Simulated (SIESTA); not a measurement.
## SiC (Moissanite 3C) under changes of volume

One of the cells (10.346 Å³/atom); the others are scaled copies at fixed shape and fractional positions:

```
Si C
1.0
     0.00000    2.17900    2.17900
     2.17900    0.00000    2.17900
     2.17900    2.17900    0.00000
Si C
1 1
Cartesian
  0.0000 0.0000 0.0000
  3.2685 3.2685 3.2685
```

- Program: SIESTA 5.4.2
- Functional: PBE
- Potentials or basis: PseudoDojo 0.4 standard (PBE files)
- Basis: TZP (energy shift 0.003 Ry)
- Grid cutoff: 500 Ry
- Energy shift: 0.003 Ry
- k mesh: 10 × 10 × 10
- Occupations: fermi-dirac, width 0.05 eV
- Spin: no spin polarisation

| volume (Å³/atom) | energy over the lowest point (meV/atom) | pressure (GPa) | gap on the mesh (eV) |
| --- | --- | --- | --- |
| 9.725 | 59.84 | 22.6 | 1.30 |
| 9.932 | 34.55 | 16.6 | 1.32 |
| 10.139 | 16.64 | 11.2 | 1.34 |
| 10.346 | 5.36 | 6.4 | 1.36 |
| 10.553 | 0.00 | 1.9 | 1.38 |
| 10.760 | ? | ? | ? |
| 10.967 | 5.54 | -5.9 | 1.41 |

Task: What does the run at 10.760 Å³/atom give?

Result: Energy over the lowest point 0.25 meV/atom; pressure -2.2 GPa; gap on the mesh 1.40 eV.

Worked out: A Birch-Murnaghan fit of order 3 (a polynomial in V^(-2/3)) to the other rows has its minimum at 10.65 Å³/atom with B0 = V·E''(V) = 210 GPa and B' = 3.8. It gives 0.28 meV/atom at 10.760 Å³/atom, against the run's 0.25, and -dE/dV = -2.2 GPa, against -2.2. A straight line through the other rows of the gap, of slope 0.928 eV per unit of ln V, gives 1.40 eV, against the run's 1.40.

Energies are extrapolated to zero smearing.

Caveats: the basis of atomic orbitals isn't converged, which shifts pressures, moduli and gaps.

A mesh can miss the band edges.

Cost: 7 timed runs behind this (PBE single point; inputs of 2 atoms) needed 51 to 95 s of wall time each (median 57 s), on one thread of Intel Xeon Platinum 8559C (Emerald Rapids). Launch command of the longest: `siesta SiC.fdf > SiC.out 2>&1`. The hosts were shared with other jobs, which can slow a run.
